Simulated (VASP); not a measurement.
The system is YSb.

```
CELL_PARAMETERS angstrom
0.00000 3.05914 3.05914
3.05914 0.00000 3.05914
3.05914 3.05914 0.00000
ATOMIC_POSITIONS crystal
Y 0.50000 0.50000 0.50000
Sb 0.00000 0.00000 0.00000
```

Base run:

```yaml
Program: VASP 6.6.1
Functional: PBEsol
Potentials_or_basis: VASP PAW PBE potentials, release 64 (Y_sv, Sb)
Cutoff: 520 eV
k_mesh: 10 × 10 × 10
Occupations: methfessel-paxton, width 0.1 eV
Spin: no spin polarisation
```

Its results: pressure 0.0 GPa.

**Question.** The run is repeated on the same cell with these changes: functional from PBEsol to r2SCAN. What comes out?

**Answer.** Pressure 3.2 GPa.

Caveats: the PAW data sets were made with another functional, which shifts forces and pressure a little.

Run times: of two timed runs behind this (inputs of 2 atoms), the shorter took 19 s of wall time and the longer 71 s, on 4 MPI ranks of Intel Xeon Platinum 8488C (Sapphire Rapids). The hosts were shared with other jobs.
